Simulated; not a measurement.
# What is wrong with this input? (PdAu3)

Someone meant to compute PdAu3 with PBE, plane waves and PAW and wrote this input.

```yaml
crystal:
  lattice:
    - [4.07108259, 0.0, 0.0]
    - [0.0, 4.07108259, 0.0]
    - [0.0, 0.0, 4.07108259]
  atoms:
    - { symbol: Pd, position: [0.0, 0.0, 0.0] }
    - { symbol: Au, position: [0.0, 0.5, 0.5] }
    - { symbol: Au, position: [0.5, 0.0, 0.5] }
    - { symbol: Au, position: [0.5, 0.5, 0.0] }
basis:
  ecutwfc: 420
kpoints:
  mp_grid: { grid: [1, 1, 1] }
hamiltonian:
  xc: pbe
scf:
  occupations: { method: gaussian, width: 0.1 }
output:
  forces: true
  stress: true
  eigenvalues: true
```

From the log (HF is the Harris–Foulkes energy, dr2 the density residual in eV):

```text
Pseudopotential: Pd, paw, valence charge 18, recommended cutoff 420 eV (normal)
Pseudopotential: Au, paw, valence charge 19, recommended cutoff 420 eV (normal)
Crystal: 4 atoms, lattice volume = 67.473 Å³
Basis set: ecut = 420 eV, 1357 PW (Γ), exchange–correlation on 60×60×60 points (8 copies of the dense FFT grid, shifted against one another)
Bands: 45, of which v1, the nominal top of the filled ones, is band 38 counted from 1 (37 counted from 0)
Symmetry: 48 space group operations
Space group: Pm-3m (ITA 221), of the structure as read, at distance tolerance 4.1e-5 Å
k-points: 1
Initial density: superposition of atomic densities, corrected by the library's trained network
SCF iter   1: HF=-46409.780829 eV  Δρ=8.90e-2  dr2=5.64e0
SCF iter   2: HF=-46408.217262 eV  Δρ=3.97e-2  dr2=9.33e-1
SCF iter   3: HF=-46407.914312 eV  Δρ=1.24e-2  dr2=8.78e-2
SCF iter   4: HF=-46407.903649 eV  Δρ=4.01e-3  dr2=6.00e-3
   ...
SCF iter   7: HF=-46407.904701 eV  Δρ=4.37e-5  dr2=1.64e-6
SCF iter   8: HF=-46407.904701 eV  Δρ=1.59e-5  dr2=1.91e-7
SCF iter   9: F=-46407.904701 eV  HF=-46407.904701 eV  Δρ=2.79e-6  dr2=5.47e-9
SCF 1 converged in 9 iterations: F = -46407.904701 eV  dr2 = 5.47e-9
SCF converged after 9 iterations
Free energy (F): -46407.904701 eV
E sigma→0 (E₀):  -46407.851675 eV
Entropy (-TS):   -0.106053 eV (-26.513 meV/atom)
Fermi energy:    21.456982 eV
--- Forces (eV/Å), atoms counted from 1 ---
  atom   1  Pd     0.00000000    -0.00000000     0.00000000
  atom   2  Au    -0.00000000     0.00000000     0.00000000
  atom   3  Au    -0.00000000     0.00000000    -0.00000000
  atom   4  Au    -0.00000000     0.00000000     0.00000000
--- Stress (GPa, compression-positive) ---
       72.999554       0.000000       0.000000
        0.000000      72.999554       0.000000
        0.000000       0.000000      72.999554
  P = ⅓ Tr σ = 72.9996 GPa (729.996 kbar)
```

**Question.** What is the cause?
A. A cutoff far under the potentials' need
B. One k-point for a metal
C. A charge on a gapped cell under fixed occupations
D. Plain mixing at a large step in a long cell
E. A cutoff meant in rydberg typed as eV

**Answer.** B. One point can't sample a Fermi surface. The cure is a converged mesh.

The change to the input:

```diff
 kpoints:
-  mp_grid: { grid: [1, 1, 1] }
+  mp_grid: { grid: [10, 10, 10] }
```

Result of the mended run: a pressure of 3.40 GPa, no gap. The faulty run's energy lay 3.32 eV per atom higher.

Run times: of two timed runs behind this (PBE single point; inputs of 4 atoms), the shorter needed 0.43 s of wall time and the longer 5 s, on 2 threads (processor not recorded). The program was a development build.
